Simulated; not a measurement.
## Polymorphs of Cd4Te3Se

Level of theory: DFT PBE, scalar-relativistic, plane waves, PAW. All cells share a 420 eV cutoff and Γ-centred k meshes spaced at most about 0.3 Å⁻¹ (2π included). No spin polarisation.

The zero of energy is the elements' standard structures at the same level; no fitted shifts are applied.

These are static total energies at zero pressure. The comparison covers the computed candidates alone. These runs have no spin–orbit coupling, which can matter for Te. Kohn–Sham gaps at this level usually fall short of measured ones. The missing spin–orbit coupling can work the other way here. The reference forms of Se and Te are held partly by dispersion forces, which this level lacks.

Invented guesses and database cells were relaxed alike, and ends that match in structure were merged. ΔE counts from the first row. Coordination counts Se or Te atoms around Cd (for each partner element, those within 1.25 times its shortest distance or 1.15 times the sum of covalent radii, where it is the nearest in units of that sum or under 1.3). The ends were matched against large subsets of the Crystallography Open Database and the Materials Project, so a missing match doesn't prove that a structure is unreported.

| # | reached from | type and space group | atoms | Å³/atom | coordination | ΔE (meV/atom) | gap on mesh (eV) | in databases |
| --- | --- | --- | --- | --- | --- | --- | --- | --- |
| 1 | a Materials Project cell | Pmm2 (No. 25) | 8 | 34.5 | Cd 4 | 0 | 0.44 | Materials Project |
| 2 | Te and Se ordered on zinc blende sites | P-4m2 (No. 115) | 8 | 34.5 | Cd 4 | 1 | 0.48 | no match |
| 3 | Te and Se ordered on zinc blende sites | P-43m (No. 215) | 8 | 34.6 | Cd 4 | 2 | 0.48 | no match |
| 4 | a Materials Project cell | R3m (No. 160) | 8 | 34.6 | Cd 4 | 4 | 0.30 | Materials Project |
| 5 | Te and Se ordered on wurtzite sites | P3m1 (No. 156) | 8 | 34.6 | Cd 4 | 7 | 0.32 | no match |

The first two are tied within the noise. The first: Space group Pmm2 (No. 25), orthorhombic, a = 4.608 Å, b = 9.219 Å, c = 6.501 Å. Cd on a site of symmetry mm2 has 2 Se at 2.73 Å and 2 Te at 2.86 Å; around Cd on a site of symmetry m lie 1 Se at 2.70 Å and 3 Te at 2.85–2.87 Å; Cd on a second site of symmetry mm2 is surrounded by 4 Te at 2.85 Å; Te on a site of symmetry m is surrounded by 4 Cd at 2.85–2.86 Å; Se is surrounded by 4 Cd at 2.70–2.73 Å; 1 more site not described. Its energy over the elements is −0.499 eV/atom. Whether it is stable depends on the other phases of the system, which aren't compared here. Materials Project cells can be hypothetical, and an observed structure of this formula, if there is one, may be missing.

Space group Pmm2 (No. 25). a = 4.608 Å, b = 9.219 Å, c = 6.501 Å, α = 90.00°, β = 90.00°, γ = 90.00°
| atom | site | symmetry | x | y | z |
| --- | --- | --- | --- | --- | --- |
| Cd | 1a | mm2 | 0.0000 | 0.0000 | 0.9764 |
| Cd | 2h | m.. | 0.5000 | 0.7618 | 0.5085 |
| Cd | 1b | mm2 | 0.0000 | 0.5000 | 0.0073 |
| Te | 2g | m.. | 0.0000 | 0.7572 | 0.2498 |
| Te | 1d | mm2 | 0.5000 | 0.5000 | 0.7488 |
| Se | 1c | mm2 | 0.5000 | 0.0000 | 0.7509 |

The second: Space group P-4m2 (No. 115), tetragonal, a = 4.611 Å, c = 12.992 Å. Cd on its first site has 4 Te at 2.85–2.86 Å; around Cd on its second site lie 2 Se at 2.73 Å and 2 Te at 2.85 Å; Te on a site of symmetry 2mm has 4 Cd at 2.85 Å; around Se lie 4 Cd at 2.73 Å; 1 more site not described. Counting Se or Te atoms around Cd, the first and the second both have Cd 4. Cells relaxed within their symmetry can be saddle points.
